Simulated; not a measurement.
The cell is an 8-atom cell of ZrS3 (P2_1/m) from a materials database; cell and atoms were relaxed with r2SCAN+rVV10. Space group P2_1/m (No. 11), monoclinic; a = 5.152 Å, b = 3.638 Å, c = 9.009 Å, β = 97.4° in the conventional setting, 20.93 Å³ an atom. Zr has 8 S at 2.61–2.73 Å; S has 1 S at 2.07 Å and 2 Zr at 2.62 Å; S has 4 Zr at 2.61–2.73 Å; S has 1 S at 2.07 Å and 2 Zr at 2.61 Å.

3 runs of the program on this cell differ in the functional (and in the settings that go with it). Levels are in eV from each run's valence top; v1 is the last filled band, c1 the first empty one.

Run A, mean stress -0.3 GPa (compression positive):
```tsv
point	v5	v3	v1	c1	c2	c3
Γ	-0.50	-0.37	-0.03	2.05	2.56	4.36
Z	-1.97	-1.75	-0.88	4.29	4.29	4.64
D	-1.98	-1.87	-0.87	4.32	4.32	4.66
```

Run B, mean stress -0.5 GPa (compression positive):
```tsv
point	v5	v3	v1	c1	c2	c3
Γ	-0.49	-0.36	-0.02	3.01	3.52	5.30
Z	-2.01	-1.80	-0.88	5.26	5.26	5.65
D	-2.02	-1.92	-0.87	5.29	5.29	5.68
```

Run C, mean stress +0.9 GPa (compression positive):
```tsv
point	v5	v3	v1	c1	c2	c3
Γ	-0.45	-0.33	-0.05	1.53	1.95	3.72
Z	-1.79	-1.60	-0.78	3.67	3.67	3.87
D	-1.80	-1.71	-0.76	3.70	3.70	3.89
```

Q: Match the runs to r2SCAN, HSE06, r2SCAN0.

A: A is HSE06, B is r2SCAN0, C is r2SCAN. In order of the gap: r2SCAN 1.46, HSE06 1.99, r2SCAN0 2.95 eV.

The values are computed, spin-unpolarised, and not measurements.

The stress of a hybrid is loosely converged in these runs.

The meshes of the hybrids are coarse, so their gaps aren't converged to the digits shown.

Cost: 6 timed runs behind this (inputs of 8 atoms) needed 16 s to 2.4 min of wall time each (median 63 s), on 2 threads of AMD EPYC 7R13 (Zen 3), plus one NVIDIA H100 GPU for 2 of the runs. For example: r2SCAN single point, 21 s on 2 threads; r2SCAN0 single point, 2.4 min on one NVIDIA H100 GPU, with 2 threads. The times give a sense of scale, and aren't a controlled comparison. The hosts were shared, so the times are rough. The program was a development build.
